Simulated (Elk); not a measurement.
## NiO in Elk: the effect of Hubbard term

NiO:

```
Ni O
1.0
     0.00000    2.08590    2.08590
     2.08590    0.00000    2.08590
     2.08590    2.08590    0.00000
Ni O
1 1
Direct
  0.00000 0.00000 0.00000
  0.50000 0.50000 0.50000
```

Alike in all runs:

* Program: Elk 11.2.3 (patched build)
* Task: density of states
* Functional: PBEsol
* Potentials or basis: APW+lo
* rgkmax: 8
* k mesh: 8 × 8 × 8
* Occupations: fermi-dirac, width 0.05 eV
* Spin: collinear spin, ferromagnetic start
* Seed fields in the spheres: [1.0, 0.0] a.u.
* Double counting (1 fully localised limit, 2 around mean field): FLL
* tasks: [0, 10]
* Muffin-tin radii: O 1.57, Ni 2.1 bohr
* gmaxvr: 14
* lmaxapw: 9
* lmaxo: 8
* nrmtscf: 1.5

```csv
Hubbard term,gap on the mesh (eV)
none,none
Ni d U = 2 eV,0.16
Ni d U = 4 eV,?
Ni d U = 6 eV,2.26
```

Q: What does the run with Hubbard term Ni d U = 4 eV give?

A: gap on the mesh 1.24 eV.

Caveats: no other magnetic states were tried; a cell with one magnetic atom can't hold antiferromagnetic order, which such compounds often take; some core charge leaks from the spheres; the moments came out against the seed fields (some runs); their overall sign has no meaning (some runs); semilocal functionals often make such compounds metallic where correlation or magnetic order opens a gap, which also shifts bond lengths (some runs).

A k mesh can miss the band edges.

A gap of «none» marks a metal or a gap under the smearing width.

Timing: 4 timed runs behind this (inputs of 2 atoms) needed 89 s to 1.9 min of wall time each, on 2 threads of Arm Neoverse V1. Launch command: `OMP_NUM_THREADS=2 elk`. The hosts were shared, so the times are rough.
